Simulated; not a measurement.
BAs: energy less reference against mesh points along a

All results are calculated. One setting of a density functional single point varied, free energy counted from the run at the reference value, pressure positive in compression; periodic cell, basis, potentials, k mesh and filling as listed.

Structure of every row (space group P6_3mc, No. 186):
```
BAs
1.0
      3.3909     0.0000     0.0000
     -1.6955     2.9366     0.0000
      0.0000     0.0000     5.6095
B As
2 2
Direct
  0.33333 0.66667 0.37468
  0.66667 0.33333 0.87468
  0.33333 0.66667 0.00032
  0.66667 0.33333 0.50032
```

Settings of every row: functional PBE; dispersion none; potentials PAW; wave cutoff 510 eV; density cutoff 2040 eV; k shift 0x0x0; occupations fixed; smearing width 0 eV; spin none; varied setting k mesh; reference k mesh 7x7x4; meshes run 3x3x2, 4x4x2, 5x5x3, 6x6x3, 7x7x4.

Limits: the cell comes from a prototype or a list of computed structures and needn't be the stable phase.

| row | mesh points along a | energy less reference (meV/atom) |
| --- | --- | --- |
| 1 | 3 | 160.79 |
| 2 | 4 | 42.24 |
| 3 | 5 | ? |
| 4 | 6 | 5.25 |
| 5 | 7 | 0 |

Question: what energy less reference should row 3 give?

Worked fit of energy less reference. Measure energy less reference from the row with the finest mesh, 0.00 meV/atom, and take the logarithm of what remains: 3 → 5.08, 4 → 3.74, 6 → 1.66. In a crystal with a gap such sums converge about exponentially, and a straight line through these is ln|rest| = 8.376 − 1.127 × n. At n = 5 the line gives ln|rest| = 2.741, a rest of 15.50 meV/atom, and so 0.00 + 15.50 = 15.50 meV/atom.

The calculation gave 15.41 meV/atom. The fit lies 0.09 meV/atom (0.056 % of the column's range) above it; its largest miss of a shown row is 13.12 meV/atom.

Cost: 5 timed runs behind this (inputs of 4 atoms) took 0.84 to 2.7 s of wall time each (median 1.4 s), on one thread of Arm Neoverse V1. The hosts were shared, and the program was a development build.
